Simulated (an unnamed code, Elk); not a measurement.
## TiNi: Kohn–Sham core eigenvalues

```
Ti Ni
1.0
     2.98807    0.00000    0.00000
     0.00000    2.98807    0.00000
     0.00000    0.00000    2.98807
Ti Ni
1 1
Direct
  0.50000 0.50000 0.50000
  0.00000 0.00000 0.00000
```

Atoms are numbered in the order listed.

The conventional cell has a = 2.988 Å, b = 2.988 Å, c = 2.988 Å, α = 90.00°, β = 90.00°, γ = 90.00°. Around Ti (atom 1) lie 8 Ni at 2.59 Å. Ni (atom 2) has 8 Ti at 2.59 Å as nearest neighbours.

The cell is the one relaxed in the Materials Project (mp-571), not relaxed further here; entries there can be hypothetical.

Spin polarisation is left out, and whether a magnetic state lies lower isn't shown here.

The calculation used Elk 11.2.3 with local patches, DFT, PBE, all-electron APW+lo, Dirac cores, scalar-relativistic bands.

Settings: a Γ-centred 10×10×10 k mesh, Fermi–Dirac smearing of 0.0816 eV, R·Kmax = 8 on the mean sphere radius, lmax = 10, no spin polarisation; the unnamed code's LAPW agrees with Elk's plain run of this crystal in finding no gap (where the two part, Elk's levels and gaps are left out).

Levels are Kohn–Sham eigenvalues in eV below the Fermi level. Cores are solved by the Dirac equation on point nuclei, without Breit or QED terms; the bands are scalar-relativistic. These are initial-state values: measured binding energies are usually larger (except deep s levels of the heaviest atoms), while splittings and shifts carry over better.

Ti1 (sphere radius 2.25 bohr, 20.05 e inside): 1s 4862.5, 2s 531.49, 2p1/2 442.64, 2p3/2 436.87
Ni2 (sphere radius 2.25 bohr, 27.06 e inside): 1s 8203.0, 2s 974.09, 2p1/2 848.71, 2p3/2 831.22, 3s 103.55

What are the spin–orbit splittings of the core shells of Ni2?

2p 17.5 eV.

Shifts from these values (positive: deeper below the Fermi level) under changes of the run:

| change | Ti1 1s (eV) | Ti1 2p3/2 (eV) | Ni2 1s (eV) | Ni2 3s (eV) |
| --- | --- | --- | --- | --- |
| volume scaled by 0.9405 | -0.21 | -0.21 | +0.10 | +0.14 |
| volume scaled by 0.97 | -0.10 | -0.10 | +0.05 | +0.07 |
| volume scaled by 1.06 | +0.19 | +0.18 | -0.09 | -0.13 |

Wall-clock times with 2 atoms in the input: unnamed code, 31 s, on one thread (processor not recorded). The unnamed code was a development build.
